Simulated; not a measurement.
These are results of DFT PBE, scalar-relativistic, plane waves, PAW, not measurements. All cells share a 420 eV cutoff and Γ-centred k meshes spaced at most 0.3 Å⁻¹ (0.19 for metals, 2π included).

Temperature and zero-point effects are left out. Larger cells and other orderings weren't all tried, so the list isn't exhaustive. The k mesh leaves about 4 meV/atom of noise in metals. No run is spin-polarised.

4 distinct structures were compared, and 3 of them are shown here.

(1) Which of these relaxed structures of Si2Mo is the lowest in energy?
A.

Space group I4/mmm (No. 139). a = 3.217 Å, b = 3.217 Å, c = 7.873 Å, α = 90.00°, β = 90.00°, γ = 90.00°
```tsv
atom	site	symmetry	x	y	z
Si	4e	4mm	0.0000	0.0000	0.3351
Mo	2a	4/mmm	0.0000	0.0000	0.0000
```

B.

Space group P6_222 (No. 180). a = 4.613 Å, b = 4.613 Å, c = 6.609 Å, α = 90.00°, β = 90.00°, γ = 120.00°
```csv
atom,site,symmetry,x,y,z
Si,6j,..2,0.1640,0.8360,0.8333
Mo,3d,222,0.5000,0.0000,0.5000
```

C.

Space group I4_1/amd:1 (No. 141). a = 3.128 Å, b = 3.128 Å, c = 18.920 Å, α = 90.00°, β = 90.00°, γ = 90.00°
```csv
atom,site,symmetry,x,y,z
Si,8e,2mm.,0.0000,0.0000,0.4295
Mo,4a,-4m2,0.0000,0.0000,0.0000
```

Results:

(1) A. The I4/mmm (No. 139) one; the nearest of the others lies 27 meV/atom higher.

Time and hardware: 9 of the runs behind this (PBE cell relaxation) needed 2.9 s to 2.2 min of wall time each (median 53 s), on 1 to 4 threads of various Arm Neoverse and Intel Xeon processors (where recorded). Some hosts were shared, and the program was a development build.
